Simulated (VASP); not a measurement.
Crystal: TbO2.

```
Tb O
1.0
     0.00000    2.61000    2.61000
     2.61000    0.00000    2.61000
     2.61000    2.61000    0.00000
Tb O
1 2
Direct
  0.00000 0.00000 0.00000
  0.75000 0.75000 0.75000
  0.25000 0.25000 0.25000
```

Base run:

* Program: VASP 6.6.1
* Functional: RPBE
* Potentials or basis: VASP PAW PBE potentials, release 64 (Tb, O)
* Cutoff: 520 eV
* k mesh: 7 × 7 × 7
* Occupations: fermi-dirac, width 0.05 eV
* Spin: collinear spin, ferromagnetic start
* Starting moments: [6.0, 0.0, 0.0] μB

Its results: band gap on the k mesh 0.34 eV, indirect (least direct gap 0.39 eV); pressure 17.8 GPa; net moment 6.99 μB per cell; site moments Tb +6.16; O +0.30 μB.

Question: After a change of settings the same cell gave: band gap on the k mesh 0.33 eV, indirect (least direct gap 0.38 eV); pressure 20.7 GPa; net moment 6.99 μB per cell; site moments Tb +6.16; O +0.31 μB. Which change was it?
A. functional from RPBE to BLYP
B. functional from RPBE to revPBE
C. functional from RPBE to TPSS
D. functional from RPBE to PBEsol

Answer: A.

Caveats: the magnetic or orbital state may not be the lowest; the PAW data sets were made with another functional, which shifts forces and pressure a little; spin-orbit coupling is left out, which moves the levels of the heavy elements; the mesh misses the band edges, which the band path finds closer together; without U or exact exchange the f levels are misplaced, which can shift volumes.

Runs at the PBE level aren't shown here.

Run times: 9 timed runs behind this (inputs of 3 atoms) took 2.9 to 12 min of wall time each (median 4.2 min), on one MPI rank of Intel Xeon 6975P-C (Granite Rapids). For example: RPBE band structure, 2.9 min; revPBE band structure, 3.2 min; PBEsol band structure, 3.4 min; BLYP band structure, 5 min; TPSS band structure, 12 min. Launch command: `mpirun -np 1 vasp_std > vasp.out`. This isn't a like-for-like benchmark. The hosts were shared with other jobs.
